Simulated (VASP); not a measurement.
# One material, 6 calculations: cutoff and k mesh for GaP (F-43m)

VASP 6.6.1, PBE, PAW potentials Ga_d, P.

How a row was found: one setting at a time is tightened, the rest of the input stays as it is, and the loosest value from which all tighter runs agree with the tightest within half of the tolerance is taken. Where several quantities are wanted, the most demanding one decides.

| Calculation | Wanted | Cutoff ENCUT (eV) | k mesh (largest spacing, 1/Å) |
|---|---|---|---|
| Relaxation of the cell | cell volume within 0.2 %; lattice lengths within 0.1 %; shortest distances from each atom, periodic images included within 0.005 Å | 500 | 6 × 6 × 6 (0.33) |
| Piezoelectric tensors | relaxed-ion piezoelectric stress constants within 0.03 C/m²; bulk modulus within 2 %; static dielectric constant, mean within 3 % | 510 | > 10 × 10 × 10 (< 0.20) |
| Bader charges | Bader charges within 0.02 e; Bader volumes within 2 % | ? | ? |
| Density of states | density of states by 0.5 eV bins within 4 % | ≤ 230 | > 17 × 17 × 17 (< 0.12) |
| Bands with their orbital characters | smallest gap over path and mesh within 0.01 eV; orbital make-up of the valence top within 0.02; orbital make-up of the conduction bottom within 0.02 | ≤ 300 | 7 × 7 × 7 (0.29) |
| Effective masses | masses at the band edges within 5 %; gap between the edges within 0.01 eV | ≤ 300 | 7 × 7 × 7 (0.29) |

A ≤ means that even the loosest run tried was enough; a > means that the value before the tightest run was still off, so the need isn't settled.

Which settings belong in the open row?

Answer: Cutoff ENCUT (eV): 400; k mesh (largest spacing, 1/Å): 7 × 7 × 7 (0.29).

The highest cutoff, 510 eV, is asked for by: piezoelectric tensors; the lowest, ≤ 230 eV, is enough for: density of states. The densest k mesh, > 17 × 17 × 17 (< 0.12), belongs to: density of states.

Wall times with 2 atoms in the input: PBE relaxation (3 runs), 2 min to 1.8 h each on 1 to 4 MPI ranks; PBE relaxation with spin-orbit coupling (3 runs), 13 min to 1.7 h each on 2 to 4 MPI ranks. They ran on various AMD EPYC and Intel Xeon processors. Launch command of the longest: `mpirun -np 4 vasp_std > vasp.out`. The times give a sense of scale, and aren't a controlled comparison. The hosts were shared, so the times are rough.
